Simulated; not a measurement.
Two runs on YTe

The cell is COD entry 9008769, as deposited and not checked against the literature; nothing was relaxed.

First run: DFT, PBE, all-electron PAW with datasets made for the crystal, scalar-relativistic.

Command: `dft run input.yaml --threads 1 --pin off --max-ram 2048MiB --backend cpu --events-out ev --progress --plain --runs-dir out` The run took about 5.7 s on 1 thread of a shared machine.

```yaml
crystal:
  lattice:
    - [0.0, 3.0475, 3.0475]
    - [3.0475, 0.0, 3.0475]
    - [3.0475, 3.0475, 0.0]
  atoms:
    - { symbol: "Y", position: [0.0, 0.0, 0.0] }
    - { symbol: Te, position: [0.5, 0.5, 0.5] }
kpoints:
  mp_grid: { grid: [12, 12, 12] }
scf:
  occupations: { method: fermi_dirac, width: 0.05 }
hamiltonian:
  xc: pbe
  pseudopotentials: { kind: all_electron, datasets: crystal, nuclear_model: point }
output:
  forces: true
  stress: true
  eigenvalues: true
  efg: { contact_densities: true }
```

Result: converged; pressure 2.42 GPa; 9 SCF iterations.

Spin polarisation is left out, and whether a magnetic state lies lower isn't shown here.

No spin–orbit coupling, which matters for the heavy atoms here.

The input is then changed:

```diff
@@ -5,12 +5,12 @@
     - [3.0475, 3.0475, 0.0]
   atoms:
-    - { symbol: "Y", position: [0.0, 0.0, 0.0] }
-    - { symbol: Te, position: [0.5, 0.5, 0.5] }
+    - { symbol: "Y", position: [0.0, 0.0, 0.0], spin: 3.0 }
+    - { symbol: Te, position: [0.5, 0.5, 0.5], spin: 1.0 }
 kpoints:
-  mp_grid: { grid: [12, 12, 12] }
+  mp_grid: { grid: [10, 10, 10] }
 scf:
   occupations: { method: fermi_dirac, width: 0.05 }
 hamiltonian:
-  xc: pbe
+  xc: revpbe
   pseudopotentials: { kind: all_electron, datasets: crystal, nuclear_model: point }
 output:
@@ -19,3 +19,5 @@
   eigenvalues: true
   efg: { contact_densities: true }
+magnetization:
+  spin_polarized: true
```

Q: Predict the outcome of the changed run.

A: It converged; pressure 3.68 GPa; moment 0.00 μB; 7 SCF iterations.
